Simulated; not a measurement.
Point defect: Al on a Si site in Si

These are results of DFT PBE, scalar-relativistic, plane waves, PAW, not measurements. (420 eV cutoff, 3×3×3 k-mesh, Gaussian smearing of 0.01 eV, collinear spin in charge 0 alone)

Host crystal, relaxed:

```xyz
2
Lattice="0.0000 2.7350 2.7350 2.7350 0.0000 2.7350 2.7350 2.7350 0.0000" Properties=species:S:1:pos:R:3 pbc="T T T"
Si    1.3675    1.3675    1.3675
Si    0.0000    0.0000    0.0000
```

Supercell of 8 atoms, rows in host cell vectors: -1 -1 1; 1 -1 -1; 1 -1 1. Atoms relax at the host's cell, keeping the symmetry that the supercell leaves at the site. The cell is small, so energies carry finite-size errors of tenths of an eV. The host's Kohn–Sham gap is 0.61 eV. Atoms are taken from and returned to the elements' standard states. Charged cells are corrected for image charges with the computed static dielectric tensor (mean 13.0) and aligned with the host's potential at far atoms (alignment terms reach 0.41 eV; the program doubts the alignment in some charges, where it is up to 0.41 eV). No band-filling term is added, and the Fermi level counts from the host's valence band top.

Defect: Al on a Si site set at (0.250, 0.250, 0.250) of the host cell. Before relaxation its nearest neighbours are 4 Si at 2.37 Å.

```json
{"charge": "+1", "E_f at the valence band top (eV)": "1.37", "over the neutral state (eV)": "0.38", "moment (μB)": "0.00", "largest move (Å)": "0.08", "atoms near the site": "4 Si at 2.45 Å"}
{"charge": "0", "E_f at the valence band top (eV)": "0.99", "over the neutral state (eV)": "0.00", "moment (μB)": "0.11", "largest move (Å)": "0.04", "atoms near the site": "4 Si at 2.41 Å"}
{"charge": "-1", "E_f at the valence band top (eV)": "1.24", "over the neutral state (eV)": "0.25", "moment (μB)": "0.00", "largest move (Å)": "0.02", "atoms near the site": "4 Si at 2.39 Å"}
```

Among the charges computed the stable one is 0 at the valence band top, changing to -1 at 0.25 eV. In charge +1 the extra carrier would gain by moving to a band edge of the host, so it isn't bound in the gap. In charge +1, 0 the cell has partly filled bands: a level of the defect may be part filled, the carrier may sit in the host's bands, or levels may cross between the k points, so transitions that involve it are doubtful. Fractional moments come from partly filled bands of the small cell.

Time and hardware: 6 of the runs behind this needed 0.58 to 3.5 s of wall time each (median 1.6 s), on 1 to 4 threads of AMD EPYC 7B13 (Zen 3) or Intel Xeon 6975P-C (Granite Rapids), where recorded. Of these: PBE single point, 0.58 s on 4 threads; PBE relaxation (3 runs), 1.4 to 3.5 s each on 4 threads. Launch command of the longest: `dft run input.yaml --threads 4 --pin off --max-ram 10240MiB --backend cpu --events-out ev --progress --plain --runs-dir out`. Each time covers all that its run computed. Some machines were shared, and the program was a development build.
